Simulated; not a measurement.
Crystal: BaBrF.

```
CELL_PARAMETERS angstrom
4.50800 0.00000 0.00000
0.00000 4.50800 0.00000
0.00000 0.00000 7.44100
ATOMIC_POSITIONS crystal
Ba 0.00000 0.50000 0.80890
Ba 0.50000 0.00000 0.19110
Br 0.00000 0.50000 0.35030
Br 0.50000 0.00000 0.64970
F 0.50000 0.50000 0.00000
F 0.00000 0.00000 0.00000
```

Base run:

| Property | Result |
| --- | --- |
| Program | unnamed code |
| Functional | LDA |
| Potentials or basis | all-electron LAPW, scalar-relativistic |
| Cutoff | 196 eV |
| Density cutoff | 784 eV |
| Basis error allowed | 0.002 eV/atom |
| k mesh | 6 × 6 × 4 |
| Occupations | fermi-dirac, width 0.05 eV |
| Spin | no spin polarisation |

Its results: band gap on the k mesh 4.63 eV, direct; pressure -3.4 GPa; largest force 0.202 eV/Å.

Q: The run is repeated on the same cell with these changes: functional from LDA to r2SCAN. What comes out?

A: Band gap on the k mesh 5.38 eV, direct; pressure 0.5 GPa; largest force 0.020 eV/Å.

r2SCAN gives the wider gap, since meta-GGAs in the generalised Kohn-Sham scheme recover part of the derivative discontinuity.

Caveats: spin-orbit coupling is left out, which moves the levels of the heavy elements.

Not every run made on this cell is shown here.

Wall-clock times with 6 atoms in the input: LDA band structure, 27 s; r2SCAN band structure, 28 s. They ran on 4 threads of AMD EPYC 7R43 (Zen 3). Launch command: `dft run input.yaml --threads 4 --pin off --max-ram 12288MiB --backend cpu --events-out ev --progress --plain --runs-dir out`. This isn't a like-for-like benchmark. The hosts were shared with other jobs. The program was a development build.
